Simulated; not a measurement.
**Trial inputs on Y₂C**

All trials start from this input:

```yaml
crystal:
  lattice:
    - [1.8101330064, 1.0450807785, 6.1169218509]
    - [-1.8101330064, 1.0450807785, 6.1169218509]
    - [0.0, -2.090161557, 6.1169218509]
  atoms:
    - { symbol: "Y", position: [0.73974582, 0.73974582, 0.73974582] }
    - { symbol: "Y", position: [0.26025418, 0.26025418, 0.26025418] }
    - { symbol: C, position: [0.0, 0.0, 0.0] }
basis:
  ecutwfc: 420
kpoints:
  mp_grid: { grid: [6, 6, 6] }
hamiltonian:
  xc: pbe
scf:
  occupations: { method: gaussian, width: 0.1 }
output:
  forces: true
  stress: true
  eigenvalues: true
```

Command:

```bash
dft run input.yaml --threads 1 --pin off --max-ram 1331MiB --backend cpu --events-out ev --progress --plain --runs-dir out
```

The run converges in 7 SCF iterations on 32 irreducible k-points: pressure -0.06 GPa, largest force 0.089 eV/Å, no gap.

The inputs are trials, many of them unsound on purpose. Their numbers show the effect of the settings and aren't properties of the material. Each trial's input is given as a difference from the reference's; energies are extrapolated to zero smearing where there is one, and pressure is positive in compression.

Trial 1 (volume scaled):

```diff
 crystal:
   lattice:
-    - [1.8101330064, 1.0450807785, 6.1169218509]
-    - [-1.8101330064, 1.0450807785, 6.1169218509]
-    - [0.0, -2.090161557, 6.1169218509]
+    - [1.839812593, 1.0622162959, 6.2172170842]
+    - [-1.839812593, 1.0622162959, 6.2172170842]
+    - [0.0, -2.1244325917, 6.2172170842]
 basis:
-  ecutwfc: 420
+  ecutwfc: 500
 hamiltonian:
-  xc: pbe
+  xc: r2scan
```

The run converges in 7 SCF iterations on 32 irreducible k-points: pressure -3.52 GPa, largest force 0.259 eV/Å, no gap.

Wall-clock times with 3 atoms in the input: PBE single point, 2.9 s; r2SCAN single point, 11 s. They ran on one thread (processor not recorded). This isn't a like-for-like benchmark. The program was a development build.
